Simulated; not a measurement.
## Sn: equation of state with PBE

Sn:

```
CELL_PARAMETERS angstrom
0.00000 3.23334 3.23334
3.23334 0.00000 3.23334
3.23334 3.23334 0.00000
ATOMIC_POSITIONS crystal
Sn 0.75000 0.75000 0.75000
Sn 0.50000 0.50000 0.50000
```

This isn't the form of Sn at room conditions, which is tetragonal (white tin).

```
Program             : unnamed code
Task                : equation of state
Functional          : PBE
Potentials or basis : SPMS NC
Cutoff              : 490 eV
Density cutoff      : 1959 eV
k mesh              : 7 × 7 × 7
Occupations         : fermi-dirac, width 0.05 eV
Spin                : no spin polarisation
```

| Quantity | Value |
| --- | --- |
| Equilibrium volume | 36.97 Å³/atom (rough: see the caveat) |
| Bulk modulus | 34 GPa (rough) |

Energy against volume, from the lowest point:
| volume (Å³/atom) | energy (meV/atom) |
| --- | --- |
| 31.775 | 103.40 |
| 32.451 | 73.80 |
| 33.127 | 49.92 |
| 33.803 | 31.12 |
| 34.479 | 16.82 |
| 35.155 | 6.66 |
| 35.831 | 0.00 |

All runs of the series together: 6.2 s on 2 threads of Intel(R) Xeon(R) Platinum 8259CL CPU @ 2.50GHz (Skylake/Cascade Lake), on a shared host.

Caveat: the minimum lies near or beyond the end of the volumes run.
